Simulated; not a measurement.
# Ca4Sb2O (database structure): how the settings move a single-point run

Question: which choices in the input matter for Ca4Sb2O (database structure)?

Method: reference: DFT PBE, plane waves, PAW, scalar-relativistic, no spin polarisation.

## Step 1: The starting structure

The structure is tetragonal, space group I4/mmm (No. 139). Conventional cell: a = 4.677 Å, b = 4.677 Å, c = 16.342 Å, α = 90.00°, β = 90.00°, γ = 90.00°. Ca (site symmetry mmm) has 2 O at 2.34 Å as nearest neighbours. Ca (site symmetry 4mm) has 1 O at 2.73 Å as nearest neighbours. Around O (site symmetry 4/mmm) lie 6 Ca at 2.34 to 2.73 Å. Sb (site symmetry 4mm) has 9 Ca at 3.18 to 3.34 Å as nearest neighbours.

Structure file:

```cif
data_structure
_symmetry_space_group_name_H-M 'P 1'
_symmetry_Int_Tables_number 1
_cell_length_a 4.6769
_cell_length_b 4.6769
_cell_length_c 8.8148
_cell_angle_alpha 74.616
_cell_angle_beta 74.616
_cell_angle_gamma 90.000
_cell_volume 178.73
loop_
_atom_site_label
_atom_site_type_symbol
_atom_site_fract_x
_atom_site_fract_y
_atom_site_fract_z
_atom_site_occupancy
Ca1 Ca 0.50000 0.00000 0.00000 1
Ca2 Ca 0.00000 0.50000 0.00000 1
Ca3 Ca 0.33320 0.33320 0.33360 1
Ca4 Ca 0.66680 0.66680 0.66640 1
O1 O 0.50000 0.50000 0.00000 1
Sb1 Sb 0.13870 0.13870 0.72260 1
Sb2 Sb 0.86130 0.86130 0.27740 1
```

## Step 2: Baseline

The input, input.yaml:

```yaml
crystal:
  lattice:
    - [0.0, 4.676941, 0.0]
    - [4.676941, 0.0, 0.0]
    - [2.338471, 2.338471, -8.170897]
  atoms:
    - { symbol: Ca, position: [0.5, 0.0, 0.0] }
    - { symbol: Ca, position: [0.0, 0.5, 0.0] }
    - { symbol: Ca, position: [0.3332, 0.3332, 0.3336] }
    - { symbol: Ca, position: [0.6668, 0.6668, 0.6664] }
    - { symbol: O, position: [0.5, 0.5, 0.0] }
    - { symbol: Sb, position: [0.1387, 0.1387, 0.7226] }
    - { symbol: Sb, position: [0.8613, 0.8613, 0.2774] }
  symmetry: { tolerance: 0.0003 }
kpoints:
  mp_grid: { grid: [4, 4, 4], shift: [0, 0, 0] }
magnetization:
  spin_polarized: false
scf:
  occupations: { method: fermi_dirac }
hamiltonian:
  pseudopotentials: { kind: paw }
  xc: pbe
basis:
  ecutwfc: 420
output:
  forces: true
  stress: true
  eigenvalues: true
  write_density: true
  write_potential: true
  elf: true
  volumetric_format: npy
```

On the command line:

```bash
> dft run input.yaml --threads 1 --pin off --max-ram 2560MiB --backend cpu --events-out ev --progress --plain --runs-dir out
```

## Step 3: Changing settings: n_extra_bands 1, xc rpbe

input.yaml, as its differences from that of step 2:

```diff
@@ -20,5 +20,6 @@
   occupations: { method: fermi_dirac }
+  n_extra_bands: 1
 hamiltonian:
   pseudopotentials: { kind: paw }
-  xc: pbe
+  xc: rpbe
 basis:
@@ -29,5 +30 @@
   eigenvalues: true
-  write_density: true
-  write_potential: true
-  elf: true
-  volumetric_format: npy
```

## Step 4: A run with other settings

input.yaml, as its differences from that of step 2:

```diff
@@ -15,3 +15,3 @@
 kpoints:
-  mp_grid: { grid: [4, 4, 4], shift: [0, 0, 0] }
+  mp_grid: { grid: [1, 1, 1], shift: [0, 0, 0] }
 magnetization:
@@ -29,5 +29 @@
   eigenvalues: true
-  write_density: true
-  write_potential: true
-  elf: true
-  volumetric_format: npy
```

## Step 6: Changed: n_extra_bands 4, mixing.algorithm anderson, mixing.beta 0.7

input.yaml, as its differences from that of step 2:

```diff
@@ -20,2 +20,4 @@
   occupations: { method: fermi_dirac }
+  n_extra_bands: 4
+  mixing: { algorithm: anderson, beta: 0.7 }
 hamiltonian:
@@ -29,5 +31 @@
   eigenvalues: true
-  write_density: true
-  write_potential: true
-  elf: true
-  volumetric_format: npy
```

## Step 7: Changing settings: starting moments, spin_polarized true, dispersion d3bjatm

The input, input.yaml:

```yaml
crystal:
  lattice:
    - [0.0, 4.676941, 0.0]
    - [4.676941, 0.0, 0.0]
    - [2.338471, 2.338471, -8.170897]
  atoms:
    - { symbol: Ca, position: [0.5, 0.0, 0.0], spin: 1.0 }
    - { symbol: Ca, position: [0.0, 0.5, 0.0], spin: 2.0 }
    - { symbol: Ca, position: [0.3332, 0.3332, 0.3336], spin: 1.0 }
    - { symbol: Ca, position: [0.6668, 0.6668, 0.6664], spin: 1.0 }
    - { symbol: O, position: [0.5, 0.5, 0.0], spin: 2.0 }
    - { symbol: Sb, position: [0.1387, 0.1387, 0.7226], spin: 1.0 }
    - { symbol: Sb, position: [0.8613, 0.8613, 0.2774], spin: 3.0 }
  symmetry: { tolerance: 0.0003 }
kpoints:
  mp_grid: { grid: [4, 4, 4], shift: [0, 0, 0] }
magnetization:
  spin_polarized: true
scf:
  occupations: { method: fermi_dirac }
hamiltonian:
  pseudopotentials: { kind: paw }
  xc: pbe
  dispersion: d3bjatm
basis:
  ecutwfc: 420
output:
  forces: true
  stress: true
  eigenvalues: true
  write_density: true
  write_potential: true
  elf: true
  volumetric_format: npy
```

(Steps that only read results are left out.)

**Question.** What will these runs give? Wanted: for each run, ending; energy change; pressure; gap; force.

**Answer**, as computed:

```
                                                           run     ending                                     energy change  pressure (GPa)  gap (eV)  force (eV/Å)  cycles   time
                                                     reference  converged                                                 0             0.7      0.92          0.09       8  8.1 s
                                   1: n_extra_bands 1, xc rpbe  converged                                    not comparable             2.6      0.97          0.13       8  6.9 s
                                     2: mp_grid.grid [1, 1, 1]  converged                                     +1.50 eV/atom            11.0      0.80          1.32       9  1.1 s
3: n_extra_bands 4, mixing.algorithm anderson, mixing.beta 0.7  converged                                      0.0 meV/atom             0.7      0.92          0.09       8  5.5 s
  4: starting moments, spin_polarized true, dispersion d3bjatm  converged  -323.5 meV/atom (offset of the dispersion model)            -1.3      0.92          0.08      14   56 s
```

Times don't compare one to one where runs were asked for different outputs or read a saved state (see the inputs); cycles may leave out searches for a lower state.

Residual by cycle in the longest SCF loop of each run; runs are numbered as in the table. The quantity is the density residual dr2, in eV.

```
cycle  reference    run 1    run 2    run 3    run 4
    1      0.002  0.00746     2.76  0.00213     21.7
    2    0.00146   0.0016    0.637  0.00163     1.83
    3     3.6e-4   6.2e-4    0.169   6.1e-4    0.727
    5     3.0e-5   1.5e-5  0.00219   2.7e-5   0.0312
    6     4.5e-6   6.3e-7   7.5e-5   4.3e-6  0.00632
    7     1.7e-7   1.3e-7   9.8e-6   1.0e-7   0.0038
    8     8.7e-9   6.6e-9   1.9e-6   1.1e-8   0.0018
    9          -        -   5.5e-8        -   9.1e-4
   10          -        -        -        -   1.4e-4
   12          -        -        -        -   3.3e-6
   13          -        -        -        -   5.1e-8
   14          -        -        -        -   1.0e-8
```

Of the converged runs whose energies compare with the reference's, «mp_grid.grid [1, 1, 1]» moves the energy most (+1.50 eV/atom).

Time and hardware: 5 timed runs behind this (inputs of 7 atoms) needed 1.1 to 56 s of wall time each (median 6.9 s), on one thread of Arm Neoverse V2. The hosts were shared, and the program was a development build.
